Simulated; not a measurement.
## ThTe, space group Pm-3m: a projected density of states

Run with an electronic-structure code, Python API.

The script reads `thte.cif`:
```cif
data_ThTe
_cell_length_a 3.838000
_cell_length_b 3.838000
_cell_length_c 3.838000
_cell_angle_alpha 90.00000
_cell_angle_beta 90.00000
_cell_angle_gamma 90.00000
_symmetry_space_group_name_H-M 'P 1'
_symmetry_Int_Tables_number 1
loop_
_symmetry_equiv_pos_as_xyz
'x, y, z'
loop_
_atom_site_label
_atom_site_type_symbol
_atom_site_fract_x
_atom_site_fract_y
_atom_site_fract_z
Th1 Th    0.500000    0.500000    0.500000
Te2 Te    0.000000    0.000000    0.000000
```

Script `pdos_thte.py`:
```python
import warnings

import dft as az
from ase.io import read
import numpy as np

warnings.simplefilter('ignore', az.DeckWarning)

atoms = read('thte.cif')
structure = az.Crystal.from_ase(atoms)

base = (
    structure.calculation()
    .functional('pbesol')
    .basis(35 * az.Ry)
    .kpoints(6)
    .occupations('Marzari-Vanderbilt', width=100 * az.meV)
    .scf(extra_bands=10)
    .density_of_states(projected=True, energy_step=0.05)
)
out = base.run()
rep = out.report

dos = out.density_of_states()
energy = np.asarray(dos.energies_ev) - dos.fermi_ev
curves = {}
for site in out.projected_density_of_states().sites:
    for shell in site.shells:
        weight = sum(np.sum(curve.g_bin_mean_per_ev, axis=0) for curve in shell.curves)
        name = f'{site.species} {shell.label}'
        curves[name] = curves.get(name, 0) + weight

step = energy[1] - energy[0]
windows = [(-10, -5), (-5, 0), (0, 4)]
print('states by shell in windows of E - E_F (eV):', windows)
for name, g in curves.items():
    print(f'{name:8s}', ' '.join(f'{step * g[(energy >= a) & (energy < b)].sum():8.3f}' for a, b in windows))
filled = (energy < 0) & (energy > -10)
for name, g in curves.items():
    if g[filled].sum() * step > 0.5:
        print(f'centre of {name}: {np.average(energy[filled], weights=g[filled]):.2f} eV')
```

```console
$ python pdos_thte.py
states by shell in windows of E - E_F (eV): [(-10, -5), (-5, 0), (0, 4)]
Th 6S       0.013    0.016    0.006
Th 7S       0.105    0.286    0.316
Th 6P       0.018    0.131    0.041
Th 6D       0.201    2.546    3.865
Th 5F       0.011    0.447   12.885
Te 5S       0.010    0.066    0.329
Te 5P       0.473    3.472    0.474
Te 4D       0.000    0.002    0.004
centre of Th 6D: -2.18 eV
centre of Te 5P: -3.66 eV
```

Reading the output:
- The mesh is modest for a metal, so energies can be off by several to tens of meV an atom and pressures by half a GPa or more; differences at equal mesh fare better.
- Spin-orbit coupling, which matters for elements this heavy, is left out.
- The structure is a deposited one; some such entries were measured under pressure or heat, so a shift against it needn't be the functional's error alone.
- Curves are summed over the cell's atoms. Only shells that the potentials hold have channels, so projections don't add up to the total, least of all where a shell is missing (p of most metals); heights and places of peaks move with the mesh.
- The computed bands are complete only to about 3.2 eV above the Fermi level; beyond that the density of states is undercounted.
- A band centre counts only the states inside the window taken.
- Finished in 2.4 s on 1 thread of AMD EPYC 7B13 (Zen 3), on a shared host, peak memory 0.48 GiB.

(Lines on the test bed's own set-up are left out of the output.)
